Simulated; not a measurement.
## Ca2CdPt2 under changes of volume

One of the cells (22.393 Å³/atom); the others are scaled copies at fixed shape and fractional positions:

```xyz
5
Lattice="-2.2248 2.9469 4.2692 2.2248 -2.9469 4.2692 2.2248 2.9469 -4.2692" Properties=species:S:1:pos:R:3 pbc="T T T"
Pt    2.2248    1.6214    0.0000
Pt    0.0000    1.3256    4.2692
Cd    0.0000    0.0000    0.0000
Ca    0.0000    2.9469    1.7163
Ca    2.2248    0.0000    2.5529
```

The cell comes from a database or a generator and needn't be the stable form of this composition.

```yaml
Program: an electronic-structure code
Functional: PBE
Potentials_or_basis: built-in PAW
Cutoff: "420 eV (not typed: the program's choice for these potentials)"
k_mesh: 8 × 8 × 8
Occupations: fermi-dirac, width 0.05 eV
Spin: no spin polarisation
```

| volume (Å³/atom) | energy over the lowest point (meV/atom) | pressure (GPa) | largest force (eV/Å) |
| --- | --- | --- | --- |
| 21.049 | 38.54 | 7.5 | 0.135 |
| 21.497 | 20.76 | 5.3 | 0.081 |
| 21.945 | 8.82 | 3.3 | 0.044 |
| 22.393 | 2.08 | 1.5 | 0.039 |
| 22.840 | 0.00 | 0.0 | 0.050 |
| 23.288 | ? | ? | ? |
| 23.736 | 7.88 | -2.7 | 0.119 |

Task: What does the run at 23.288 Å³/atom give?

Result: Energy over the lowest point 2.08 meV/atom; pressure -1.4 GPa; largest force 0.086 eV/Å.

Worked out: A Birch-Murnaghan fit of order 3 (a polynomial in V^(-2/3)) to the other rows has its minimum at 22.83 Å³/atom with B0 = V·E''(V) = 76 GPa and B' = 4.7 at fixed shape and positions, which overstates the stiffness. It gives 2.08 meV/atom at 23.288 Å³/atom, against the run's 2.08, and -dE/dV = -1.4 GPa, against -1.4.

Energies are extrapolated to zero smearing.

Cost: 7 timed runs behind this (PBE single point; inputs of 5 atoms) needed 8.3 to 11 s of wall time each (median 9.6 s), on 2 threads of Intel Xeon at 2.6 GHz (Ice Lake). Launch command: `dft run input.yaml --threads 2 --pin off --max-ram 5120MiB --backend cpu --events-out ev --progress --plain --runs-dir out`. The hosts were shared with other jobs. The program was a development build.
